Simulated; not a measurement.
Crystal: Y2BiO2.

```
Bi Y O
1.0
    -1.93561    1.93561    6.73631
     1.93561   -1.93561    6.73631
     1.93561    1.93561   -6.73631
Bi Y O
1 2 2
Cartesian
  0.0000 0.0000 0.0000
  0.0000 0.0000 4.4672
  0.0000 0.0000 9.0054
  1.9356 0.0000 3.3682
  0.0000 1.9356 3.3682
```

The cell comes from a database or a generator and needn't be the stable form of this composition.

Base run:

```yaml
Program: an electronic-structure code
Functional: LDA
Potentials_or_basis: built-in PAW
Cutoff: "420 eV (not typed: the program's choice for these potentials)"
k_mesh: 10 × 10 × 10
Occupations: fermi-dirac, width 0.05 eV
Spin: no spin polarisation
```

Its results: band gap on the k mesh none (metal or under the smearing width); pressure -5.2 GPa; largest force 0.484 eV/Å.

Task: The run is repeated on the same cell with these changes: hubbard terms from none to Y d U = 6 eV; hubbard projectors from none to ortho-atomic (the default). What comes out?

Result: Band gap on the k mesh none (metal or under the smearing width); pressure 2.4 GPa; largest force 0.082 eV/Å.

Caveats: spin-orbit coupling is left out, which moves the levels of the heavy elements; an odd number of electrons without spin polarisation forces a metal; a magnetic or distorted state may lie lower; the PAW data sets come from PBE, with cores solved anew for the run's functional, which leaves a small shift of forces and pressure; the density of states is complete only up to the lowest level of the last band computed; U without spin polarisation on a metal has little footing (some runs).

Of two timed runs behind this (inputs of 5 atoms), the shorter took 31 s of wall time and the longer 45 s, on 2 threads of Arm Neoverse V2. Launch command: `dft run input.yaml --threads 2 --pin off --max-ram 5632MiB --backend cpu --events-out ev --progress --plain --runs-dir out`. The hosts were shared, so the times are rough. The program was a development build.
